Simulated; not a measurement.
Crystal: CrSBr.

```xyz
6
Lattice="3.5405 0.0000 0.0000 0.0000 4.7555 0.0000 0.0000 0.0000 8.3940" Properties=species:S:1:pos:R:3 pbc="T T T"
Br    1.7702    2.3777    2.8040
Br    0.0000    0.0000    5.5901
Cr    0.0000    2.3777    1.0178
Cr    1.7702    0.0000    7.3762
S     0.0000    0.0000    0.5918
S     1.7702    2.3777    7.8023
```

The cell is a database's computed one.

```yaml
Program: an electronic-structure code
Task: relaxation of cell and atoms
Functional: LDA
Potentials_or_basis: built-in PAW
Cutoff: "420 eV (not typed: the program's choice for these potentials)"
k_mesh: 8 × 6 × 3
Occupations: fermi-dirac, width 0.05 eV
Spin: collinear spin, ferromagnetic start
Starting_moments: "[0.0, 0.0, 3.0, 3.0, 0.0, 0.0] μB"
```

At the start: volume 23.55 Å³/atom.

**Question.** How do energy, volume and symmetry change on relaxing?

**Answer.** It ends after 7 steps and the volume is 20.74 Å³/atom (-11.9 %); space group Pmmn (No. 59, to 0.05 Å); moment 6.00 μB per cell.

The path:
| step | energy change (eV) | largest force (eV/Å) | volume (Å³) |
| --- | --- | --- | --- |
| 1 | 0.0000 | 0.5011 | 141.33 |
| 2 | -0.1987 | 0.3106 | 129.54 |
| 3 | -0.2214 | 0.0718 | 125.12 |
| 4 | -0.2237 | 0.0181 | 124.51 |
| 5 | -0.2239 | 0.0256 | 124.82 |
| 6 | -0.2242 | 0.0030 | 124.46 |
| 7 | -0.2208 | 0.0028 | 124.46 |

Final structure:
```
CELL_PARAMETERS angstrom
3.45206 0.00000 0.00000
0.00000 4.60696 0.00000
0.00000 0.00000 7.82571
ATOMIC_POSITIONS crystal
Br 0.50000 0.50000 0.35273
Br 0.00000 0.00000 0.64727
Cr 0.00000 0.50000 0.12844
Cr 0.50000 0.00000 0.87156
S 0.00000 0.00000 0.07207
S 0.50000 0.50000 0.92793
```

Caveat: the plane-wave basis is chosen anew once the cell has moved, so the energies of steps on either side of that aren't comparable; only a ferromagnetic start was run, and an antiferromagnetic order may lie lower in energy; the PAW data sets come from PBE, with cores solved anew for the run's functional, which leaves a small shift of forces and pressure.

The LDA cell relaxation behind this (6 atoms in its input) took 83 s (wall time) on 2 threads of AMD EPYC 7R13 (Zen 3), with a peak memory of 0.65 GiB. Launch command: `dft run input.yaml --threads 2 --pin off --max-ram 5632MiB --backend cpu --events-out ev --progress --plain --runs-dir out`. The host was shared, so the time is rough. The program was a development build.
